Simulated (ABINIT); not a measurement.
The system is ZrS3.

```xyz
8
Lattice="5.1785 0.0000 0.0000 0.0000 3.6516 0.0000 -1.1882 0.0000 9.1208" Properties=species:S:1:pos:R:3 pbc="T T T"
Zr    3.2901    0.9129    3.1760
Zr    0.7002    2.7387    5.9448
S     2.2588    2.7387    1.6070
S     1.7315    0.9129    7.5138
S     3.2899    2.7387    5.0419
S     0.7004    0.9129    4.0789
S    -0.3281    0.9129    7.5164
S     4.3184    2.7387    1.6044
```

The cell comes from a database or a generator and needn't be the stable form of this composition.

Program: ABINIT 10.8.3 (patched build). Alike in all runs: task single point; no spin polarisation; cell as given; k mesh 3 × 4 × 2; cutoff (eV) 544; smearing fermi-dirac 0.05 eV; the mesh is coarse, so values aren't converged.

Order these runs on this cell by their pressure, lowest first.
A. level PBE; potentials or basis JTH PAW PBE v2.0
B. level PBEsol; potentials or basis JTH PAW PBE v2.0
C. level LDA; potentials or basis JTH PAW LDA v2.0

C (-4.5 GPa), B (-2.5 GPa), A (0.8 GPa).

Caveats: all runs use coarse meshes; this functional lacks dispersion, which binds the layers, so the pressure and a relaxed spacing across them are unreliable (some runs); the PAW data sets were made with another functional, which shifts forces and pressure a little (some runs).

Wall time of the runs with 8 atoms in the input: LDA single point, 88 s; PBE single point, 96 s; PBEsol single point, 1.9 min. They ran on one thread of Arm Neoverse V2. Launch command: `abinit run.abi > log 2>&1`. This isn't a like-for-like benchmark. The hosts were shared with other jobs, which can slow a run.
